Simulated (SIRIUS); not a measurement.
# CdTe under changes of volume

One of the cells (35.334 Å³/atom); the others are scaled copies at fixed shape and fractional positions:

```
Te Cd
1.0
     4.63327    0.00000    0.00000
    -2.31663    4.01253    0.00000
     0.00000    0.00000    7.60243
Te Cd
2 2
Direct
  0.66667 0.33333 0.87464
  0.33333 0.66667 0.37464
  0.66667 0.33333 0.50036
  0.33333 0.66667 0.00036
```

Measurements of this composition are mostly on another form, of space group No. 216.

- Program: SIRIUS 7.12.0
- Functional: LDA
- Potentials or basis: all-electron FP-LAPW
- Cutoff: 149 eV
- Basis: apw+lo standard
- k mesh: 7 × 7 × 4
- Occupations: fermi-dirac, width 0.05 eV
- Spin: no spin polarisation

```tsv
volume (Å³/atom)	energy over the lowest point (meV/atom)	gap on the mesh (eV)
33.214	0.00	0.62
33.921	3.95	0.56
34.628	12.05	0.49
35.334	22.28	0.43
36.041	36.25	0.37
36.748	52.26	0.32
37.454	?	?
```

Question: What does the run at 37.454 Å³/atom give?

Answer: Energy over the lowest point 70.87 meV/atom; gap on the mesh 0.26 eV.

Worked out: A Birch-Murnaghan fit of order 3 (a polynomial in V^(-2/3)) to the other rows has its minimum at 32.82 Å³/atom, just outside them, with B0 = V·E''(V) = 44 GPa and B' = 4.1 at fixed shape and positions, which overstates the stiffness. It gives 70.65 meV/atom at 37.454 Å³/atom, against the run's 70.87. A straight line through the other rows of the gap, of slope -3.01 eV per unit of ln V (its deformation potential), extrapolates to 0.26 eV, against the run's 0.26.

Energies are extrapolated to zero smearing.

Caveats: spin-orbit coupling is left out, which moves the levels of the heavy elements.

Cost: 7 timed runs behind this (LDA equation of state; inputs of 4 atoms) took 3.3 to 3.9 min of wall time each (median 3.6 min), on one thread of Arm Neoverse V1. The hosts were shared, so the times are rough.
